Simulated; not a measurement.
Deforming LaHg$_{2}$

```yaml
crystal:
  lattice:
    - [4.95800, 0.00000, 0.00000]
    - [-2.47900, 4.29375, 0.00000]
    - [0.00000, 0.00000, 3.64000]
  atoms:
    - { symbol: La, position: [0.00000, 0.00000, 0.00000] }
    - { symbol: Hg, position: [0.33333, 0.66667, 0.50000] }
    - { symbol: Hg, position: [0.66667, 0.33333, 0.50000] }
```

Atom numbers follow the list: La1, Hg2, Hg3.

The conventional cell has a = 4.958 Å, b = 4.958 Å, c = 3.640 Å, α = 90.00°, β = 90.00°, γ = 120.00°. La (atom 1) is surrounded by 12 Hg at 3.39 Å and 2 La at 3.64 Å. Around Hg (atom 2) lie 3 Hg at 2.86 Å.

The cell comes from COD entry 1523851, which wasn't checked; take it as a given geometry.

No spin–orbit coupling, which matters for the heavy atoms here.

All numbers below come from DFT, LDA, all-electron PAW with datasets made for the crystal, scalar-relativistic.

Settings: a Γ-centred 8×8×9 k mesh, Fermi–Dirac smearing of 0.08 eV, cutoff 260 eV (chosen by the program for this cell), no spin polarisation.

The unchanged cell is at -2.99 GPa.

In a metal, stresses and small energies carry noise from the k mesh.

x, y and z are the Cartesian axes of the cell as listed; fractional coordinates follow a strain, and an engineering shear is twice the off-diagonal strain component.

(1) One change gave: energy change under 1 meV/atom; stress change (xx, yy, zz, yz, xz, xy) 0.03, 0.02, 0.02, 0.21, 0.21, 0.39 GPa, compression positive; change of the force on Hg2 (0.022, 0.001, -0.001) eV/Å. Which change was it?
A. equal xy, yz and zx engineering shear strains of -1 %
B. equal xy, yz and zx engineering shear strains of +1 %
C. equal xy, yz and zx engineering shear strains of +2 %
D. equal xy, yz and zx engineering shear strains of -2 %

## Answers

(1) A. For equal xy, yz and zx engineering shear strains of -2 %: energy change +2 meV/atom; stress change (xx, yy, zz, yz, xz, xy) 0.10, 0.06, 0.07, 0.41, 0.42, 0.78 GPa, compression positive; change of the force on Hg2 (0.042, 0.002, -0.006) eV/Å. For equal xy, yz and zx engineering shear strains of +1 %: energy change under 1 meV/atom; stress change (xx, yy, zz, yz, xz, xy) 0.02, 0.02, 0.02, -0.21, -0.21, -0.39 GPa, compression positive; change of the force on Hg3 (0.025, -0.001, 0.001) eV/Å. For equal xy, yz and zx engineering shear strains of +2 %: energy change +2 meV/atom; stress change (xx, yy, zz, yz, xz, xy) 0.10, 0.07, 0.07, -0.42, -0.42, -0.78 GPa, compression positive; change of the force on Hg3 (0.053, -0.003, 0.005) eV/Å.

Run times: 5 timed runs behind this (inputs of 3 atoms) took 35 s to 1.7 min of wall time each (median 75 s), on one thread of Arm Neoverse V1 or Intel Xeon Platinum 8488C (Sapphire Rapids). Launch command: `dft run input.yaml --threads 1 --pin off --max-ram 4096MiB --backend cpu --events-out ev --progress --plain --runs-dir out`. The hosts were shared with other jobs. The program was a development build.
